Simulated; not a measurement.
Li₂S: moving S off its site

Li₂S, Fm-3m, a = 5.708 Å (as given, not relaxed at this level: 0.0 GPa). The program: PBE, PAW, 420 eV, Γ-centred 8×8×8 mesh on 3 atoms, Gaussian smearing 0.05 eV; no spin polarisation.

```
CELL_PARAMETERS angstrom
0.00000 2.85400 2.85400
2.85400 0.00000 2.85400
2.85400 2.85400 0.00000
ATOMIC_POSITIONS crystal
Li 0.25000 0.25000 0.25000
Li 0.75000 0.75000 0.75000
S 0.00000 0.00000 0.00000
```

Atom 3 (S) moves by x along the unit vector (0.000, 0.000, 1.000), with its periodic images; all else is held. y is the free energy of the cell over the start, F the force along the path summed over the moved atoms. Symmetry makes y even in x.

| x (Å) | y (meV) | F (eV/Å) |
| --- | --- | --- |
| -0.1000 | ? | ? |
| -0.0500 | 4.50 | 0.18 |
| 0.0000 | 0.00 | 0.00 |
| 0.0125 | 0.28 | -0.04 |
| 0.0250 | 1.12 | -0.09 |
| 0.0375 | 2.53 | -0.14 |
| 0.0625 | 7.03 | -0.22 |
| 0.0750 | 10.12 | -0.27 |
| 0.0875 | 13.77 | -0.31 |

Problem. Fit y = c2 x² + c4 x⁴ to the energies of the other rows, give the force constant, and predict energy and force of the missing row.

Solution. Least squares on the rows shown. y = 1800.2 x² − 206.21 x⁴. The force constant is 2 c2 = 3.60 eV/Å² (for all images moving together, not for a lone atom). The force −dy/dx at the missing row is 0.36 eV/Å (computed 0.36). At x = -0.1000 the fit asked for gives 17.98 meV. The run gave 17.98 meV, the same to the digits shown.

Cost: 9 of the runs behind this (PBE single point; inputs of 3 atoms) took 1.7 to 2.1 s of wall time each (median 2.1 s), on one thread of Arm Neoverse V1 or Arm Neoverse V2. Launch command: `dft run input.yaml --threads 1 --pin off --max-ram 2560MiB --backend cpu --events-out ev --progress --plain --runs-dir out`. The hosts were shared with other jobs. The program was a development build.
